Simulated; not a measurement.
# AlN: what the functional changes

Aim: hold the geometry of AlN and change the functional (LDA, PBEsol, r²SCAN), with LAPW and PAW, to see how pressure and electronic structure move. Some runs scale the volume too.

Program: an electronic-structure code. Level of theory: DFT, scalar-relativistic, functionals as named in each step. These are calculated values, not measurements.

1 further run of the same task is left out (it didn't finish). Runs told in other sessions of the task aren't counted.

### Step 1. The starting structure

It takes space group Fm-3m (No. 225, cubic). The conventional cell has a = 3.956 Å, b = 3.956 Å, c = 3.956 Å, α = 90.00°, β = 90.00°, γ = 90.00°. Al (site symmetry m-3m) has 6 N at 1.98 Å in its first shell of neighbours. Around N (site symmetry m-3m) lie 6 Al at 1.98 Å.

As a file:

```cif
data_structure
_symmetry_space_group_name_H-M 'P 1'
_symmetry_Int_Tables_number 1
_cell_length_a 2.7973
_cell_length_b 2.7973
_cell_length_c 2.7973
_cell_angle_alpha 60.000
_cell_angle_beta 60.000
_cell_angle_gamma 60.000
_cell_volume 15.48
loop_
_atom_site_label
_atom_site_type_symbol
_atom_site_fract_x
_atom_site_fract_y
_atom_site_fract_z
_atom_site_occupancy
Al1 Al 0.00000 0.00000 0.00000 1
N1 N 0.50000 0.50000 0.50000 1
```

Atoms are numbered in the order of the input: Al1, N2.

### Step 2. LDA, LAPW

File input.yaml:

```yaml
crystal:
  lattice:
    - [0.0, 1.978, 1.978]
    - [1.978, 0.0, 1.978]
    - [1.978, 1.978, 0.0]
  atoms:
    - { symbol: Al, position: [0.0, 0.0, 0.0] }
    - { symbol: "N", position: [0.5, 0.5, 0.5] }
kpoints:
  mp_grid: { grid: [10, 10, 10] }
  band_path:
    path:
      - [0.0, 0.0, 0.0]
      - [0.5, 0.0, 0.5]
      - [0.625, 0.25, 0.625]
      - [0.375, 0.375, 0.75]
      - [0.0, 0.0, 0.0]
      - [0.5, 0.5, 0.5]
      - [0.5, 0.25, 0.75]
      - [0.5, 0.0, 0.5]
    npoints: 5
scf:
  occupations: { method: fermi_dirac, width: 0.02 }
hamiltonian:
  xc: lda
  pseudopotentials: { kind: all_electron, lapw: { basis_error: 0.001 } }
output:
  forces: true
  stress: true
  eigenvalues: true
```

Command:

```console
dft run input.yaml --threads 1 --pin off --max-ram 2048MiB --backend cpu --events-out ev --progress --plain --runs-dir out
```

The log of the run, shortened:

```text
LAPW: plane waves up to 9.488 Å⁻¹, error target 1.0e-3 eV per atom; small_component_spin mean_spin; N in spheres of 0.954 Å, 7 of its electrons in bands, Dirac shells []; Al in spheres of 1.024 Å, 11 of its electrons in bands, Dirac shells []
[...]
Pseudopotentials: kind: all_electron
Pseudopotential: Al, LAPW, valence charge 11, Koelling and Harmon's equation, gaussian nucleus
Pseudopotential: N, LAPW, valence charge 7, Koelling and Harmon's equation, gaussian nucleus
Functional definition: SPW92
[...]
Crystal: 2 atoms, lattice volume = 15.478 Å³
Basis set: ecut = 342.97777269423716 eV, 229 PW (Γ), exchange–correlation at level 2
Bands: 13, of which v1, the nominal top of the filled ones, is band 9 counted from 1 (8 counted from 0)
Symmetry: 48 space group operations
Space group: Fm-3m (ITA 225), of the structure as read, at distance tolerance 2.5e-5 Å
k-points: 47 of 1000
[...]
SCF iter   1: F=—  HF=-8067.833371 eV  |F-HF|=—  |Δ(HF+E_count)|=         —  Δρ=1.50e-1  dr2=3.42e0  ethr=1.90e-2  ⟨swp⟩=2.0  Hψ=4367  notcnv=0
[...]
the basis was enlarged: its passes take 26.7 KiB over the memory plan, 1 of 1 planned eigensolver slots
[...]
SCF iter   7: F=-8065.905322 eV  HF=-8065.905322 eV  |F-HF|=8.73e-11  |Δ(HF+E_count)|=   1.73e-8  Δρ=1.39e-6  dr2=1.14e-10  ethr=2.84e-10  ⟨swp⟩=2.0  Hψ=1645  notcnv=0
[...]
NSCF: frozen V_eff on 36 k-points
SCF converged after 7 iterations
Free energy (F): -8065.905322 eV
[...]
E sigma→0 (E₀):  -8065.905322 eV
Fermi energy:    16.502961 eV
[...]
--- Forces (eV/Å), atoms counted from 1 ---
  atom   1  Al    -0.00000000     0.00000000     0.00000000
  atom   2  N      0.00000000    -0.00000000     0.00000000
[...]
--- Stress (GPa, compression-positive) ---
       12.454802      -0.000000      -0.000000
       -0.000000      12.454802       0.000000
       -0.000000       0.000000      12.454802
  P = ⅓ Tr σ = 12.4548 GPa (124.548 kbar)
--- Band table (eV; the first three rows and the last of 47) ---
  k-point 0: bands = ["-356.9048", "-86.8966", "-49.0884", "-49.0884", "-49.0884", "-4.0549", "13.9629", "13.9629", "13.9629", "20.6990", "26.1992", "26.1992", "26.1992"]
[...]
```

Run time: 9.8 s. Hardware: 1 thread of Intel Xeon Platinum 8175M at 2.50GHz (Skylake/Cascade Lake), shared host; peak memory 0.3 GiB.

Result: pressure 12.45 GPa; gap 5.09 eV, indirect from Γ to X.

### Step 3. LDA, PAW

Changes to input.yaml since step 2:

```diff
@@ -25,3 +25,3 @@
   xc: lda
-  pseudopotentials: { kind: all_electron, lapw: { basis_error: 0.001 } }
+  pseudopotentials: { kind: paw }
 output:
@@ -30 +30,6 @@
   eigenvalues: true
+  efg: { contact_densities: true }
+  write_density: true
+  write_potential: true
+  elf: true
+  volumetric_format: npy
```

Command:

```console
dft run input.yaml --threads 1 --pin off --max-ram 2048MiB --backend cpu --events-out ev --progress --plain --runs-dir out
```

The log of the run, shortened:

```text
[...]
Pseudopotentials: kind: paw
Pseudopotential: Al, paw, valence charge 3, recommended cutoff 420 eV (normal)
Pseudopotential: N, paw, valence charge 5, recommended cutoff 420 eV (normal)
[... 1 set-up line as earlier in the session ...]
[...]
Crystal: 2 atoms, lattice volume = 15.478 Å³
Basis set: ecut = 420 eV, 307 PW (Γ)
Bands: 8, of which v1, the nominal top of the filled ones, is band 4 counted from 1 (3 counted from 0)
[... 2 set-up lines as earlier in the session ...]
k-points: 47 of 1000
[...]
SCF iter   1: F=—  HF=-889.644209 eV  |F-HF|=—  |Δ(HF+E_count)|=         —  Δρ=1.07e-2  dr2=1.75e-2  ethr=1.77e-3  ⟨swp⟩=5.1  Hψ=2701  notcnv=0
[...]
SCF iter   6: F=-889.638132 eV  HF=-889.638132 eV  |F-HF|=4.71e-11  |Δ(HF+E_count)|=   1.58e-9  Δρ=1.06e-6  dr2=9.62e-11  ethr=2.48e-11  ⟨swp⟩=4.8  Hψ=1981  notcnv=0
[...]
E sigma→0 (E₀):  -889.638132 eV
Fermi energy:    14.431907 eV
[...]
--- Forces (eV/Å), atoms counted from 1 ---
  atom   1  Al    -0.00000000     0.00000000     0.00000000
  atom   2  N      0.00000000    -0.00000000     0.00000000
[...]
--- Stress (GPa, compression-positive) ---
       12.440158      -0.000000      -0.000000
       -0.000000      12.440158       0.000000
       -0.000000      -0.000000      12.440158
  P = ⅓ Tr σ = 12.4402 GPa (124.402 kbar)
--- PAW observables at the nuclei: V_zz in 10²¹ V/m², potentials from the cell's mean, atoms counted from 1 ---
  atom   1  Al V_zz =    -0.000000   η = 0.0000   by run symmetry: forbidden
            electrostatic potential = -1235.756139 V   contact ρ = 9978.889543 e/Å³
  atom   2  N  V_zz =    +0.000000   η = 0.0000   by run symmetry: forbidden
            electrostatic potential = -521.452117 V   contact ρ = 1388.450887 e/Å³
--- Band table (eV; the first three rows and the last of 47) ---
  k-point 0: bands = ["-6.1106", "11.8979", "11.8979", "11.8979", "18.6240", "24.0663", "24.0663", "24.0663"]
[...]
```

It took 2.9 s on 1 thread of Intel Xeon Platinum 8175M at 2.50GHz (Skylake/Cascade Lake), shared host; peak memory 0.35 GiB.

Result: pressure 12.44 GPa; gap 5.07 eV, indirect from Γ to X.

### Step 4. LDA, LAPW, volume × 0.96

File input.yaml:

```yaml
crystal:
  lattice:
    - [0.0, 1.9512669932, 1.9512669932]
    - [1.9512669932, 0.0, 1.9512669932]
    - [1.9512669932, 1.9512669932, 0.0]
  atoms:
    - { symbol: Al, position: [0.0, 0.0, 0.0] }
    - { symbol: "N", position: [0.5, 0.5, 0.5] }
kpoints:
  mp_grid: { grid: [10, 10, 10] }
scf:
  occupations: { method: fermi_dirac, width: 0.02 }
hamiltonian:
  xc: lda
  pseudopotentials: { kind: all_electron, lapw: { basis_error: 0.001 } }
output:
  forces: true
  stress: true
  eigenvalues: true
```

Command:

```console
dft run input.yaml --threads 1 --pin off --max-ram 2048MiB --backend cpu --events-out ev --progress --plain --runs-dir out
```

The log of the run, shortened:

```text
LAPW: plane waves up to 9.632 Å⁻¹, error target 1.0e-3 eV per atom; small_component_spin mean_spin; N in spheres of 0.939 Å, 7 of its electrons in bands, Dirac shells []; Al in spheres of 1.012 Å, 11 of its electrons in bands, Dirac shells []
[...]
[... 4 set-up lines as earlier in the session ...]
[...]
Crystal: 2 atoms, lattice volume = 14.859 Å³
Basis set: ecut = 353.46704948425366 eV, 229 PW (Γ), exchange–correlation at level 2
Bands: 13, of which v1, the nominal top of the filled ones, is band 9 counted from 1 (8 counted from 0)
[... 2 set-up lines as earlier in the session ...]
k-points: 47 of 1000
[...]
the basis was enlarged: its passes take 26.7 KiB over the memory plan, 1 of 1 planned eigensolver slots
[...]
SCF iter   7: F=-8065.830487 eV  HF=-8065.830487 eV  |F-HF|=4.37e-11  |Δ(HF+E_count)|=   1.20e-8  Δρ=1.33e-6  dr2=9.88e-11  ethr=3.06e-10  ⟨swp⟩=2.0  Hψ=1645  notcnv=0
[...]
SCF converged after 7 iterations
Free energy (F): -8065.830487 eV
[...]
E sigma→0 (E₀):  -8065.830487 eV
Fermi energy:    17.173825 eV
[...]
--- Forces (eV/Å), atoms counted from 1 ---
  atom   1  Al    -0.00000000     0.00000000     0.00000000
  atom   2  N      0.00000000    -0.00000000     0.00000000
[...]
--- Stress (GPa, compression-positive) ---
       26.744917       0.000000       0.000000
        0.000000      26.744917      -0.000000
        0.000000      -0.000000      26.744917
  P = ⅓ Tr σ = 26.7449 GPa (267.449 kbar)
--- Band table (eV; the first three rows and the last of 47) ---
  k-point 0: bands = ["-356.0864", "-86.0718", "-48.2594", "-48.2594", "-48.2594", "-3.7420", "14.6721", "14.6721", "14.6721", "22.0497", "27.0327", "27.0327", "27.0327"]
[...]
```

It took 4.8 s on 1 thread of Intel Xeon Platinum 8175M at 2.50GHz (Skylake/Cascade Lake), shared host; peak memory 0.3 GiB.

Result: pressure 26.74 GPa; gap on the k mesh 5.00 eV.

### Step 5. LDA, PAW, volume × 0.96

Changes to input.yaml since step 4:

```diff
@@ -14,3 +14,3 @@
   xc: lda
-  pseudopotentials: { kind: all_electron, lapw: { basis_error: 0.001 } }
+  pseudopotentials: { kind: paw }
 output:
@@ -19 +19,6 @@
   eigenvalues: true
+  efg: { contact_densities: true }
+  write_density: true
+  write_potential: true
+  elf: true
+  volumetric_format: npy
```

Command:

```console
dft run input.yaml --threads 1 --pin off --max-ram 2048MiB --backend cpu --events-out ev --progress --plain --runs-dir out
```

The log of the run:

```text
Engine: dft
[... 4 set-up lines as earlier in the session ...]
  exchange = slater_x
  correlation = pw_c
Crystal: 2 atoms, lattice volume = 14.859 Å³
Basis set: ecut = 420 eV, 283 PW (Γ)
Bands: 8, of which v1, the nominal top of the filled ones, is band 4 counted from 1 (3 counted from 0)
[... 2 set-up lines as earlier in the session ...]
k-points: 47 of 1000
Non-local potential: Al, projectors of the file, l = 0: 2, l = 1: 2, l = 2: 1
Non-local potential: N, projectors of the file, l = 0: 2, l = 1: 2, l = 2: 1
PAW form: soft (Blöchl's): semilocal exchange-correlation on the pseudo side does not see the compensation charge
PAW frozen core: Al, regenerated for the run's functional, and the local potential with it (the file was generated under x = pbe(κ = 0.804, μ = 0.2195149727645171), c = pbe(β = 0.06672455060314922))
PAW frozen core: N, regenerated for the run's functional, and the local potential with it (the file was generated under x = pbe(κ = 0.804, μ = 0.2195149727645171), c = pbe(β = 0.06672455060314922))
PAW one-centre angular grid: Al, 110 points (default); XC on 64 Gauss nodes
PAW one-centre angular grid: N, 110 points (default); XC on 64 Gauss nodes
Initial density: superposition of atomic densities (neutral atoms: chi_scale 0, normalization atom), corrected by the library's trained network
Initial wavefunctions: pseudopotential atomic-orbital guess
Functional: x = slater, c = lda
SCF iter   1: F=—  HF=-889.570355 eV  |F-HF|=—  |Δ(HF+E_count)|=         —  Δρ=1.19e-2  dr2=2.04e-2  ethr=1.77e-3  ⟨swp⟩=5.0  Hψ=2720  notcnv=0
preconditioner: auto → none  [insulator: Δε(μ)=4.829 eV  Ē_g=17.923 eV  σ=0.020 eV  W_gap=1.00  n_scr=0 (ndim 8)  ℏωp=27.2 eV  f_vac=0.000  D(μ)=0.00/eV (n_scr^D=0)  ε∞_Penn≈3.3]
SCF iter   2: F=—  HF=-889.563857 eV  |F-HF|=—  |Δ(HF+E_count)|=   6.50e-3  Δρ=4.94e-3  dr2=1.49e-3  ethr=2.55e-4  ⟨swp⟩=2.4  Hψ=988  notcnv=0
SCF iter   3: F=—  HF=-889.563349 eV  |F-HF|=—  |Δ(HF+E_count)|=   5.08e-4  Δρ=1.83e-3  dr2=1.75e-4  ethr=1.86e-5  ⟨swp⟩=2.5  Hψ=706  notcnv=0
SCF iter   4: F=—  HF=-889.563279 eV  |F-HF|=—  |Δ(HF+E_count)|=   6.98e-5  Δρ=1.60e-4  dr2=1.25e-6  ethr=2.18e-6  ⟨swp⟩=1.1  Hψ=381  notcnv=0
SCF iter   5: F=—  HF=-889.563279 eV  |F-HF|=—  |Δ(HF+E_count)|=   6.63e-7  Δρ=6.71e-6  dr2=1.53e-9  ethr=1.56e-8  ⟨swp⟩=2.3  Hψ=557  notcnv=0
SCF iter   6: F=-889.563279 eV  HF=-889.563279 eV  |F-HF|=4.01e-11  |Δ(HF+E_count)|=   1.07e-9  Δρ=1.10e-6  dr2=9.32e-11  ethr=1.91e-11  ⟨swp⟩=4.6  Hψ=1974  notcnv=0
SCF 1 converged in 6 iterations: F = -889.563279 eV  dr2 = 9.32e-11
SCF converged after 6 iterations
Free energy (F): -889.563279 eV
Harris-Foulkes:  -889.563279 eV  (|F-HF|=4.01e-11)
Internal energy: -889.563279 eV  (E = F + TS)
E sigma→0 (E₀):  -889.563279 eV
Fermi energy:    15.016244 eV
--- Per-component energies (eV) ---
  E_band       = 46.255289
  E_kinetic    = 168.134632
  E_local      = -159.639886  (includes V_loc(G=0)·N_el)
  E_nonlocal   = 57.253947
  E_hartree    = 58.674109
  E_xc         = -103.730158
  E_vxc        = -111.654141  (∫ρ·V_xc dr)
  E_paw        = -562.483693  (= ΣΔE_a)
  E_vpaw       = -25.187667  (= ΣTr[D̂ρ^β])
  E_aug_tail   = 0.000091  (compensation charges beyond the density's cutoff)
  E_ewald      = -347.908081
  E_core_change = 0.135761  (= ΣΔE_core)
  E_smearing   = -0.000000  (= −TS)
  E_closure    = 0.000000  (closes the sum)
  Σ components = -889.563279   (vs F -889.563279, Δ=0.00e0)
--- Forces (eV/Å), atoms counted from 1 ---
  atom   1  Al    -0.00000000     0.00000000    -0.00000000
  atom   2  N      0.00000000     0.00000000     0.00000000
  max |Σ_I F_I| component: 8.38e-30 eV/Å
--- Stress (GPa, compression-positive) ---
       26.757346       0.000000       0.000000
       -0.000000      26.757346       0.000000
        0.000000       0.000000      26.757346
  P = ⅓ Tr σ = 26.7573 GPa (267.573 kbar)
--- PAW observables at the nuclei: V_zz in 10²¹ V/m², potentials from the cell's mean, atoms counted from 1 ---
  atom   1  Al V_zz =    +0.000000   η = 0.0000   by run symmetry: forbidden
            electrostatic potential = -1236.752611 V   contact ρ = 9978.936062 e/Å³
  atom   2  N  V_zz =    -0.000000   η = 0.0000   by run symmetry: forbidden
            electrostatic potential = -522.286564 V   contact ρ = 1388.249532 e/Å³
--- Band table (eV; the first three rows and the last of 47) ---
  k-point 0: bands = ["-5.8781", "12.5250", "12.5250", "12.5250", "19.8915", "24.8150", "24.8150", "24.8150"]
  k-point 1: bands = ["-5.6500", "11.5014", "12.3753", "12.3753", "20.4169", "23.9755", "25.1712", "25.1712"]
  k-point 2: bands = ["-4.9831", "9.2334", "12.0146", "12.0146", "20.6273", "23.9190", "25.6019", "25.6019"]
  k-point 46: bands = ["-0.7664", "5.5623", "6.9413", "8.3893", "21.1068", "22.0413", "25.1985", "26.5668"]
```

Run time: 1.7 s. Hardware: 1 thread of Intel Xeon Platinum 8175M at 2.50GHz (Skylake/Cascade Lake), shared host; peak memory 0.35 GiB.

Result: pressure 26.76 GPa; gap on the k mesh 4.98 eV.

### Step 6. PBEsol, LAPW

File input.yaml:

```yaml
crystal:
  lattice:
    - [0.0, 1.978, 1.978]
    - [1.978, 0.0, 1.978]
    - [1.978, 1.978, 0.0]
  atoms:
    - { symbol: Al, position: [0.0, 0.0, 0.0] }
    - { symbol: "N", position: [0.5, 0.5, 0.5] }
kpoints:
  mp_grid: { grid: [10, 10, 10] }
  band_path:
    path:
      - [0.0, 0.0, 0.0]
      - [0.5, 0.0, 0.5]
      - [0.625, 0.25, 0.625]
      - [0.375, 0.375, 0.75]
      - [0.0, 0.0, 0.0]
      - [0.5, 0.5, 0.5]
      - [0.5, 0.25, 0.75]
      - [0.5, 0.0, 0.5]
    npoints: 5
scf:
  occupations: { method: fermi_dirac, width: 0.02 }
hamiltonian:
  xc: pbesol
  pseudopotentials: { kind: all_electron, lapw: { basis_error: 0.001 } }
output:
  forces: true
  stress: true
  eigenvalues: true
```

Command:

```console
dft run input.yaml --threads 1 --pin off --max-ram 2048MiB --backend cpu --events-out ev --progress --plain --runs-dir out
```

The log of the run, shortened:

```text
LAPW: plane waves up to 9.481 Å⁻¹, error target 1.0e-3 eV per atom; small_component_spin mean_spin; N in spheres of 0.955 Å, 7 of its electrons in bands, Dirac shells []; Al in spheres of 1.023 Å, 11 of its electrons in bands, Dirac shells []
[...]
[... 3 set-up lines as earlier in the session ...]
Functional definition: PBEsol
[...]
Crystal: 2 atoms, lattice volume = 15.478 Å³
Basis set: ecut = 342.4865639156354 eV, 229 PW (Γ), exchange–correlation at level 2
Bands: 13, of which v1, the nominal top of the filled ones, is band 9 counted from 1 (8 counted from 0)
[... 2 set-up lines as earlier in the session ...]
k-points: 47 of 1000
[...]
the basis was enlarged: its passes take 126.3 KiB over the memory plan, 1 of 1 planned eigensolver slots
[...]
SCF iter   7: F=-8081.859730 eV  HF=-8081.859730 eV  |F-HF|=6.37e-12  |Δ(HF+E_count)|=   3.63e-9  Δρ=8.62e-7  dr2=5.96e-11  ethr=1.55e-10  ⟨swp⟩=2.4  Hψ=1680  notcnv=0
[...]
NSCF: frozen V_eff on 36 k-points
SCF converged after 7 iterations
Free energy (F): -8081.859730 eV
[...]
E sigma→0 (E₀):  -8081.859730 eV
Fermi energy:    16.681478 eV
[...]
--- Forces (eV/Å), atoms counted from 1 ---
  atom   1  Al    -0.00000000     0.00000000    -0.00000000
  atom   2  N      0.00000000    -0.00000000    -0.00000000
[...]
--- Stress (GPa, compression-positive) ---
       19.998193      -0.000000       0.000000
       -0.000000      19.998193       0.000000
        0.000000       0.000000      19.998193
  P = ⅓ Tr σ = 19.9982 GPa (199.982 kbar)
--- Band table (eV; the first three rows and the last of 47) ---
  k-point 0: bands = ["-358.5753", "-87.1395", "-48.8108", "-48.8108", "-48.8108", "-3.9929", "14.1668", "14.1668", "14.1668", "20.8010", "26.4059", "26.4059", "26.4059"]
[...]
```

It took 5.8 s on 1 thread of Intel Xeon Platinum 8175M at 2.50GHz (Skylake/Cascade Lake), shared host; peak memory 0.3 GiB.

In short: pressure 20.00 GPa; gap 5.03 eV, indirect from Γ to X.

### Step 7. PBEsol, PAW

Changes to input.yaml since step 6:

```diff
@@ -25,3 +25,3 @@
   xc: pbesol
-  pseudopotentials: { kind: all_electron, lapw: { basis_error: 0.001 } }
+  pseudopotentials: { kind: paw }
 output:
@@ -30 +30,6 @@
   eigenvalues: true
+  efg: { contact_densities: true }
+  write_density: true
+  write_potential: true
+  elf: true
+  volumetric_format: npy
```

Command:

```console
dft run input.yaml --threads 1 --pin off --max-ram 2048MiB --backend cpu --events-out ev --progress --plain --runs-dir out
```

The log of the run, shortened:

```text
[...]
[... 4 set-up lines as earlier in the session ...]
[...]
Crystal: 2 atoms, lattice volume = 15.478 Å³
Basis set: ecut = 420 eV, 307 PW (Γ), exchange–correlation on 40×40×40 points (8 copies of the dense FFT grid, shifted against one another)
Bands: 8, of which v1, the nominal top of the filled ones, is band 4 counted from 1 (3 counted from 0)
[... 2 set-up lines as earlier in the session ...]
k-points: 47 of 1000
[...]
SCF iter   1: F=—  HF=-905.696869 eV  |F-HF|=—  |Δ(HF+E_count)|=         —  Δρ=1.25e-2  dr2=2.23e-2  ethr=1.77e-3  ⟨swp⟩=4.9  Hψ=2658  notcnv=0
[...]
E sigma→0 (E₀):  -905.689636 eV
Fermi energy:    14.614465 eV
[...]
--- Forces (eV/Å), atoms counted from 1 ---
  atom   1  Al    -0.00000000     0.00000000    -0.00000000
  atom   2  N      0.00000000     0.00000000     0.00000000
[...]
--- Stress (GPa, compression-positive) ---
       20.072833       0.000000      -0.000000
       -0.000000      20.072833      -0.000000
       -0.000000      -0.000000      20.072833
  P = ⅓ Tr σ = 20.0728 GPa (200.728 kbar)
--- PAW observables at the nuclei: V_zz in 10²¹ V/m², potentials from the cell's mean, atoms counted from 1 ---
  atom   1  Al V_zz =    -0.000000   η = 0.0000   by run symmetry: forbidden
            electrostatic potential = -1235.559385 V   contact ρ = 10037.492246 e/Å³
  atom   2  N  V_zz =    -0.000000   η = 0.0000   by run symmetry: forbidden
            electrostatic potential = -521.230577 V   contact ρ = 1402.094010 e/Å³
--- Band table (eV; the first three rows and the last of 47) ---
  k-point 0: bands = ["-6.0400", "12.1075", "12.1075", "12.1075", "18.7236", "24.2920", "24.2920", "24.2920"]
[...]
```

Wall time 2.1 s (1 thread of Intel Xeon Platinum 8175M at 2.50GHz (Skylake/Cascade Lake), shared host); peak memory 0.35 GiB.

This run gives: pressure 20.07 GPa; gap 5.01 eV, indirect from Γ to X.

(Part 1 of 2 ends here.)
